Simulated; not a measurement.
# BeI2: properties at the relaxed cell

An exercise on one series of results from a longer session: the logs are not shown, and one member is left open.

Method: DFT PBEsol, scalar-relativistic, plane waves, PAW.

## The starting structure

Symmetry: Ibam, No. 72, orthorhombic system. Conventional cell: a = 6.191 Å, b = 11.389 Å, c = 6.006 Å, α = 90.00°, β = 90.00°, γ = 90.00°. Around Be (site symmetry 222) lie 4 I at 2.41 Å. I (site symmetry m) is surrounded by 2 Be at 2.41 Å.

Structure file:

```cif
data_structure
_symmetry_space_group_name_H-M 'Ibam'
_symmetry_Int_Tables_number 72
_cell_length_a 6.1911
_cell_length_b 11.3890
_cell_length_c 6.0055
_cell_angle_alpha 90.000
_cell_angle_beta 90.000
_cell_angle_gamma 90.000
_cell_volume 423.45
loop_
_atom_site_label
_atom_site_type_symbol
_atom_site_symmetry_multiplicity
_atom_site_Wyckoff_symbol
_atom_site_fract_x
_atom_site_fract_y
_atom_site_fract_z
_atom_site_occupancy
Be1 Be 4 a 0.00000 0.00000 0.25000 1
I1 I 8 j 0.71500 0.61678 0.50000 1
```

It is the result of an earlier relaxation at this level (volume 35.29 Å³/atom; gap on the mesh: 3.93 eV).

Set-up of the first run:

input.yaml reads:

```yaml
crystal:
  lattice:
    - [-3.0642974248, 5.6369642346, 2.9724183859]
    - [3.0642974248, -5.6369642346, 2.9724183859]
    - [3.0642974248, 5.6369642346, -2.9724183859]
  atoms:
    - { symbol: Be, position: [0.25, 0.25, 0.0] }
    - { symbol: Be, position: [0.75, 0.75, 0.0] }
    - { symbol: I, position: [0.1167808314, 0.2150034812, 0.3317843126] }
    - { symbol: I, position: [0.8832191686, 0.7849965188, 0.6682156874] }
    - { symbol: I, position: [0.3832191686, 0.7150034812, 0.0982226498] }
    - { symbol: I, position: [0.6167808314, 0.2849965188, 0.9017773502] }
basis:
  ecutwfc: 420
kpoints:
  mp_grid: { grid: [6, 6, 6] }
hamiltonian:
  xc: pbesol
scf:
  occupations: { method: gaussian, width: 0.02 }
output:
  forces: true
  stress: true
  eigenvalues: true
  write_density: true
  write_potential: true
  elf: true
  volumetric_format: npy
relax:
  adjacent_minimum: "off"
  f_tol: 0.01
  max_steps: 30
  cell: { stress_tol: 0.1, fix: [volume] }
```

On the command line:

```console
$ dft run input.yaml --threads 1 --pin off --max-ram 2560MiB --backend cpu --events-out ev --progress --plain --runs-dir out
```

Among the steps run: Point at V/V0 = 0.97; The cell scaled to 1.03 of its volume; Point at V/V0 = 0.94; Point at V/V0 = 1.06.

One of the session's tables, all rows but one given; the rest of the session is left out.

It belongs to the step «Energy against volume». 

| volume (Å³/atom) | energy above the lowest point (meV/atom) | pressure (GPa) | gap on the mesh (eV) |
| --- | --- | --- | --- |
| 33.170 | 1.9 | 0.35 | 3.79 |
| 34.229 | ? | ? | ? |
| 35.288 | 0.0 | -0.01 | 3.93 |
| 36.346 | 0.4 | -0.15 | 3.98 |
| 37.405 | 1.4 | -0.22 | 4.03 |

Q: Estimate the row for volume (Å³/atom) = 34.229 from the others.

Worked estimate for «energy above the lowest point (meV/atom)». A straight line through the neighbours (33.170, 1.9) and (35.288, 0.0) gives 1.9 + (0.0 − 1.9) × (34.229 − 33.170) / (35.288 − 33.170) = 0.9; a parabola fitted to 3 rows on both sides gives 0.5.

**Answer.** energy above the lowest point (meV/atom): 0.4; pressure (GPa): 0.12; gap on the mesh (eV): 3.88. In «energy above the lowest point (meV/atom)» the line misses by +0.5 and the parabola by +0.1.

Wall time of the runs with 6 atoms in the input, where recorded: PBEsol fixed-volume relaxation (4 runs), 1.8 to 2.2 min each; PBEsol cell relaxation, 3.4 min. They ran on one thread of Arm Neoverse V1. Each time covers all that its run computed. The hosts were shared with other jobs. The program was a development build.
